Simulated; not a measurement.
# What moves the field gradients of Sn2S3?

Cell of run 1: a structure deposited in the COD, taken as it stands.

Space group Pnma (No. 62); a = 8.8640, b = 3.7470, c = 14.0200 Å.

| site | Wyckoff | site symmetry | x | y | z |
| --- | --- | --- | --- | --- | --- |
| Sn1 | 4c | .m. | 0.1656 | 0.2500 | 0.9482 |
| Sn5 | 4c | .m. | 0.4852 | 0.7500 | 0.8304 |
| S9 | 4c | .m. | 0.2861 | 0.2500 | 0.7872 |
| S13 | 4c | .m. | 0.9789 | 0.7500 | 0.8944 |
| S17 | 4c | .m. | 0.3394 | 0.7500 | 0.0028 |

One atom of each set is listed.

Relaxed positions (PBE, cell held):

Sn1 (0.1663, 0.2500, 0.9478)
Sn5 (0.4902, 0.7500, 0.8303)
S9 (0.2891, 0.2500, 0.7857)
S13 (0.9806, 0.7500, 0.8919)
S17 (0.3426, 0.7500, 0.0059)

All runs are DFT with the program (plane waves and PAW, scalar-relativistic unless spin–orbit coupling is named, Γ-centred meshes, Fermi–Dirac smearing where given) in this cell.

Run 1: PBE, atoms as given; 420 eV, 4×9×3 k-points, smearing 0.02 eV.
Run 2: PBE, atoms relaxed; 420 eV, 4×9×3 k-points, smearing 0.02 eV.
Run 3: r2SCAN, at the relaxed atoms; 500 eV, 4×9×3 k-points, smearing 0.02 eV.
Run 4: PBE with spin–orbit coupling, at the relaxed atoms; 420 eV, 4×9×3 k-points, smearing 0.02 eV.
Run 5: LDA, at the relaxed atoms; 420 eV, 4×9×3 k-points, smearing 0.02 eV.
Run 6: PBEsol, at the relaxed atoms; 420 eV, 4×9×3 k-points, smearing 0.02 eV.

| run | Sn1 V_zz (η) | Sn5 V_zz (η) | S17 V_zz (η) |
| --- | --- | --- | --- |
| 1 | -4.16 (0.62) | -12.99 (0.65) | 5.49 (0.97) |
| 2 | ? | ? | ? |
| 3 | -2.79 (0.72) | -13.45 (0.69) | -5.52 (0.95) |
| 4 | -2.76 (0.73) | -12.30 (0.73) | -5.59 (0.90) |
| 5 | -2.71 (0.74) | -11.63 (0.75) | -5.56 (0.91) |
| 6 | -2.74 (0.74) | -11.83 (0.74) | -5.49 (0.91) |

V_zz in 10²¹ V/m²; 3 of the 5 sets of like atoms are followed.

Question: Estimate the row of run 2.

Answer: Sn1: -2.77 (0.73); Sn5: -12.22 (0.73); S17: -5.61 (0.90). It lies nearest to run 4, from whose tensors on these sites it differs by 0.08 at most (largest principal value of the difference, on Sn5). Taken one at a time, the functional (between the two that differ most) moves the tensors on these sites by up to 1.83 (largest principal value of the change, on Sn5), the positions of the atoms (as given or relaxed) by 1.56 (Sn5), spin–orbit coupling by 0.08 (Sn5). On some sites the largest principal value moves to another axis from run to run, and the sign of V_zz can flip with it. On S17 η is near 1, so the change of sign is little more than a relabelling of axes.

With these PAW files V_zz is typically within 2 to 3 % of all-electron values, but misses above 10 % occur on Sn. In run 5 the gap is small for the k-mesh or the smearing, and small gradients can still move by 0.1 × 10²¹ V/m² or more. In runs 1, 3 the atoms aren't at the calculated equilibrium (largest force 0.43, 0.29 eV/Å).

Timing: 6 timed runs behind this (inputs of 20 atoms) took 43 s to 9.4 min of wall time each (median 66 s), on 4 threads of Arm Neoverse V1. Launch command: `dft run input.yaml --threads 4 --pin off --max-ram 8192MiB --backend cpu --events-out ev --progress --plain --runs-dir out`. The hosts were shared, and the program was a development build.
